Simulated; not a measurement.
The cell is COD entry 7221202, as deposited and not checked against the literature; nothing was relaxed.

An input for BaMg$_{2}$Sb$_{2}$ and the output that it gave: DFT, PBE, all-electron LAPW, scalar-relativistic.

```yaml
crystal:
  lattice:
    - [4.7699994908, 0.0, 0.0]
    - [-2.3849997454, 4.130940735, 0.0]
    - [0.0, 0.0, 8.1]
  atoms:
    - { symbol: Ba, position: [0.0, 0.0, 0.0] }
    - { symbol: Mg, position: [0.3333333333, 0.6666666667, 0.6247] }
    - { symbol: Mg, position: [0.6666666667, 0.3333333333, 0.3753] }
    - { symbol: Sb, position: [0.3333333333, 0.6666666667, 0.268] }
    - { symbol: Sb, position: [0.6666666667, 0.3333333333, 0.732] }
kpoints:
  mp_grid: { grid: [8, 8, 4] }
  band_path:
    path:
      - [0.0, 0.0, 0.0]
      - [0.5, 0.0, 0.0]
      - [0.3333333333, 0.3333333333, 0.0]
      - [0.0, 0.0, 0.0]
      - [0.0, 0.0, 0.5]
      - [0.5, 0.0, 0.5]
      - [0.3333333333, 0.3333333333, 0.5]
      - [0.0, 0.0, 0.5]
      - [0.5, 0.0, 0.5]
    npoints: 8
scf:
  occupations: { method: fermi_dirac, width: 0.05 }
hamiltonian:
  xc: pbe
  pseudopotentials: { kind: all_electron, lapw: { basis_error: 0.0005 } }
output:
  forces: true
  stress: true
  eigenvalues: true
  populations: true
  dos: { projected: true, de: 0.2, e_range: [-14, 8] }
```

What the program printed:

```
Ba: projections on atomic orbitals take those of the free atom 1s2 2s2 2p6 3s2 3p6 3d10 4s2 4p6 4d10 5s2 5p6 6s2, of charge +0.00 (hamiltonian.pseudopotentials.projection_atoms)
Mg: projections on atomic orbitals take those of the free atom 1s2 2s2 2p6 3s2, of charge +0.00 (hamiltonian.pseudopotentials.projection_atoms)
Sb: projections on atomic orbitals take those of the free atom 1s2 2s2 2p6 3s2 3p6 3d10 4s2 4p6 4d10 5s2 5p3, of charge +0.00 (hamiltonian.pseudopotentials.projection_atoms)
LAPW: plane waves up to 7.289 Å⁻¹, error target 5.0e-4 eV per atom; small_component_spin mean_spin; Mg in spheres of 1.315 Å, 10 of its electrons in bands, Dirac shells []; Sb in spheres of 1.573 Å, 23 of its electrons in bands, Dirac shells []; Ba in spheres of 1.573 Å, 28 of its electrons in bands, Dirac shells []
Engine: dft
Pseudopotentials: kind: all_electron
Pseudopotential: Ba, LAPW, valence charge 28, Koelling and Harmon's equation, gaussian nucleus
Pseudopotential: Mg, LAPW, valence charge 10, Koelling and Harmon's equation, gaussian nucleus
Pseudopotential: Sb, LAPW, valence charge 23, Koelling and Harmon's equation, gaussian nucleus
Functional definition: PBE
  parameter kappa = 0.804
  parameter beta = 0.06672455060314922
  exchange = pbe_x(kappa = kappa, mu = beta*pi^2/3)
  correlation = pbe_c(beta = beta)
Crystal: 5 atoms, lattice volume = 159.607 Å³
Basis set: ecut = 202.42430175582075 eV, 1051 PW (Γ), exchange–correlation at level 2
Bands: 57, of which v1, the nominal top of the filled ones, is band 47 counted from 1 (46 counted from 0)
Symmetry: 12 space group operations
Space group: P-3m1 (ITA 164), of the structure as read, at distance tolerance 5.4e-5 Å
k-points: 35 of 256
Non-local potential: Ba, projectors of the file, none
Non-local potential: Mg, projectors of the file, none
Non-local potential: Sb, projectors of the file, none
Initial density: superposition of atomic densities (chi_scale 0.1, normalization cell, long waves kept (reshape's long-wave potential 0.18 eV rms))
Initial wavefunctions: plane waves of lowest kinetic energy (no species holds an atomic orbital)
Functional: x = pbe(κ = 0.804, μ = 0.2195149727645171), c = pbe(β = 0.06672455060314922)
iter 1 solved again at ethr=2.57e-3 eV; its pass at ethr=1.00e-1 eV (dr2=2.42e0 eV) is discarded
SCF iter   1: F=—  HF=-585015.960873 eV  |F-HF|=—  |Δ(HF+E_count)|=         —  Δρ=2.10e-2  dr2=2.42e0  ethr=2.57e-3  ⟨swp⟩=2.0  Hψ=12918  notcnv=0
preconditioner: auto → Resta (q_TF=auto, 2.498 Å⁻¹)  ε∞=2.9  [insulator: Δε(μ)=1.160 eV  Ē_g=10.071 eV  σ=0.050 eV  W_gap=1.00  n_scr=36 (ndim 8)  ℏωp=13.8 eV  f_vac=0.026  D(μ)=0.00/eV (n_scr^D=0)  ε∞_Penn≈2.9]
SCF iter   2: F=—  HF=-585015.452982 eV  |F-HF|=—  |Δ(HF+E_count)|=   5.08e-1  Δρ=1.15e-2  dr2=5.31e-1  ethr=2.57e-3  ⟨swp⟩=3.0  Hψ=6562  notcnv=0
SCF iter   3: F=—  HF=-585015.372249 eV  |F-HF|=—  |Δ(HF+E_count)|=   8.07e-2  Δρ=3.98e-3  dr2=7.27e-2  ethr=5.64e-4  ⟨swp⟩=2.1  Hψ=6424  notcnv=0
SCF iter   4: F=—  HF=-585015.375300 eV  |F-HF|=—  |Δ(HF+E_count)|=         —  Δρ=1.39e-3  dr2=9.59e-3  ethr=7.73e-5  ⟨swp⟩=2.1  Hψ=6398  notcnv=0
the basis was enlarged: its passes take 600.3 KiB over the memory plan, 2 of 2 planned eigensolver slots
iter 5 solved again at ethr=4.76e-7 eV; its pass at ethr=1.02e-5 eV (dr2=4.48e-4 eV) is discarded
SCF iter   5: F=—  HF=-585015.377220 eV  |F-HF|=—  |Δ(HF+E_count)|=   1.92e-3  Δρ=3.10e-4  dr2=4.48e-4  ethr=4.76e-7  ⟨swp⟩=2.0  Hψ=10175  notcnv=0
SCF iter   6: F=—  HF=-585015.377276 eV  |F-HF|=—  |Δ(HF+E_count)|=   5.67e-5  Δρ=1.27e-4  dr2=6.04e-5  ethr=4.76e-7  ⟨swp⟩=3.0  Hψ=6208  notcnv=0
SCF iter   7: F=—  HF=-585015.377358 eV  |F-HF|=—  |Δ(HF+E_count)|=   8.12e-5  Δρ=4.72e-5  dr2=9.02e-6  ethr=6.42e-8  ⟨swp⟩=3.0  Hψ=6353  notcnv=0
SCF iter   8: F=—  HF=-585015.377361 eV  |F-HF|=—  |Δ(HF+E_count)|=   3.18e-6  Δρ=1.74e-5  dr2=1.19e-6  ethr=9.60e-9  ⟨swp⟩=3.0  Hψ=6345  notcnv=0
SCF iter   9: F=-585015.377362 eV  HF=-585015.377362 eV  |F-HF|=1.83e-7  |Δ(HF+E_count)|=   1.07e-6  Δρ=5.85e-6  dr2=7.28e-8  ethr=1.27e-9  ⟨swp⟩=3.0  Hψ=6318  notcnv=0
SCF 1 converged in 9 iterations: F = -585015.377362 eV  dr2 = 7.28e-8
NSCF: frozen V_eff on 65 k-points
SCF converged after 9 iterations
Free energy (F): -585015.377362 eV
Harris-Foulkes:  -585015.377362 eV  (|F-HF|=1.83e-7)
Internal energy: -585015.377357 eV  (E = F + TS)
E sigma→0 (E₀):  -585015.377360 eV
Entropy (-TS):   -0.000005 eV (-0.001 meV/atom)
Fermi energy:    9.027253 eV
--- Per-component energies (eV) ---
  E_band       = -4824.006578
  E_kinetic    = 618542.982001
  E_xc         = -15579.107230
  E_electrostatic = -1187979.252127  (all electrons and nuclei)
  E_smearing   = -0.000005  (= −TS)
  E_closure    = 0.000000  (closes the sum)
  E_atoms      = -584998.307892  (free atoms, spherical and without spin; not in F)
  Σ components = -585015.377362   (vs F -585015.377362, Δ=0.00e0)
  Basis errors (estimates in eV, not in F): energy 1.9e-4 per atom: plane waves 1.7e-4 (9.4e-5 summed), levels above the bands 6.5e-45, relativity 9.9e-9, radial functions 1.8e-5, core shells 2.9e-10; eigenvalues (radial functions only) 7.2e-6; not estimated: angular momenta, meshes, grids; target (lapw.basis_error) 5.0e-4; muffin-tin radii Mg 1.315 Å, Sb 1.573 Å, Ba 1.573 Å
--- Forces (eV/Å), atoms counted from 1 ---
  atom   1  Ba     0.00000000     0.00000000     0.00000000
  atom   2  Mg     0.00000000    -0.00000000    -0.00378142
  atom   3  Mg     0.00000000     0.00000000     0.00378142
  atom   4  Sb    -0.00000000     0.00000000    -0.09477007
  atom   5  Sb     0.00000000    -0.00000000     0.09477007
  max |Σ_I F_I| component: 9.25e-18 eV/Å
--- Stress (GPa, compression-positive) ---
        1.113584      -0.000000       0.000000
        0.000000       1.113584      -0.000000
        0.000000      -0.000000       1.288540
  P = ⅓ Tr σ = 1.1719 GPa (11.719 kbar)
--- Band table (eV; the first three rows and the last of 35) ---
  k-point 0: bands = ["-228.9402", "-166.0606", "-166.0606", "-166.0570", "-134.2472", "-134.2472", "-87.2148", "-87.2148", "-87.2148", "-87.2148", "-87.2121", "-87.2121", "-74.8425", "-74.8425", "-74.8399", "-74.8338", "-74.8338", "-67.1808", "-67.1803", "-33.9393", "-33.9368", "-33.9368", "-33.9360", "-33.9338", "-33.9338", "-19.0413", "-19.0413", "-19.0407", "-19.0407", "-19.0361", "-19.0338", "-19.0238", "-19.0238", "-19.0235", "-19.0235", "-19.0109", "-4.4021", "-4.1703", "-4.1703", "-0.5938", "0.4330", "5.1580", "7.6484", "7.6484", "8.5686", "8.6050", "8.6050", "10.1534", "10.2034", "10.8018", "11.3220", "11.3220", "11.6596", "11.6596", "12.5516", "12.5516", "14.0628"]
  k-point 1: bands = ["-228.9402", "-166.0606", "-166.0606", "-166.0570", "-134.2472", "-134.2472", "-87.2148", "-87.2148", "-87.2148", "-87.2148", "-87.2121", "-87.2121", "-74.8425", "-74.8425", "-74.8399", "-74.8338", "-74.8338", "-67.1808", "-67.1803", "-33.9393", "-33.9368", "-33.9368", "-33.9360", "-33.9338", "-33.9338", "-19.0414", "-19.0414", "-19.0406", "-19.0406", "-19.0361", "-19.0338", "-19.0238", "-19.0238", "-19.0236", "-19.0236", "-19.0110", "-4.4056", "-4.1703", "-4.1703", "-0.4735", "0.2634", "5.4778", "7.7300", "7.7491", "7.7491", "8.4066", "8.4066", "10.0989", "10.8668", "11.2164", "11.2164", "11.2261", "12.0103", "12.0103", "12.9359", "12.9359", "13.5299"]
  k-point 2: bands = ["-228.9402", "-166.0606", "-166.0606", "-166.0570", "-134.2472", "-134.2472", "-87.2148", "-87.2148", "-87.2148", "-87.2148", "-87.2121", "-87.2121", "-74.8425", "-74.8425", "-74.8399", "-74.8338", "-74.8338", "-67.1808", "-67.1803", "-33.9393", "-33.9368", "-33.9368", "-33.9360", "-33.9338", "-33.9338", "-19.0414", "-19.0414", "-19.0406", "-19.0406", "-19.0361", "-19.0338", "-19.0237", "-19.0237", "-19.0236", "-19.0236", "-19.0110", "-4.4092", "-4.1703", "-4.1703", "-0.2449", "-0.0116", "6.0272", "6.8937", "7.9898", "7.9898", "8.0802", "8.0802", "10.0831", "10.9616", "11.1162", "11.1162", "12.2108", "12.7224", "12.7224", "13.0824", "13.0824", "13.3474"]
  k-point 34: bands = ["-228.9402", "-166.0606", "-166.0606", "-166.0570", "-134.2472", "-134.2472", "-87.2148", "-87.2148", "-87.2148", "-87.2148", "-87.2121", "-87.2121", "-74.8425", "-74.8425", "-74.8399", "-74.8338", "-74.8338", "-67.1806", "-67.1805", "-33.9390", "-33.9388", "-33.9373", "-33.9343", "-33.9340", "-33.9334", "-19.0916", "-19.0413", "-19.0408", "-19.0408", "-19.0331", "-19.0330", "-19.0251", "-19.0238", "-19.0235", "-19.0235", "-18.9443", "-4.4087", "-4.3247", "-4.2689", "0.2957", "0.4762", "5.3930", "5.4138", "6.4039", "6.8096", "7.2095", "7.5380", "10.4600", "10.8879", "11.9521", "12.3493", "12.9755", "13.2585", "13.5300", "13.8725", "14.1029", "14.7420"]
--- Löwdin populations: 5 sites ---
  site symbol       q [e]
     0     Ba     54.4207
     1     Mg     10.7248
     2     Mg     10.7248
     3     Sb     52.7256
     4     Sb     52.7256
  spilling = 0.003727 (of n_electrons = 182.000000)
```

Cost: the run behind this (5 atoms in its input) took 46 s on 2 threads (processor not recorded). The program was a development build.
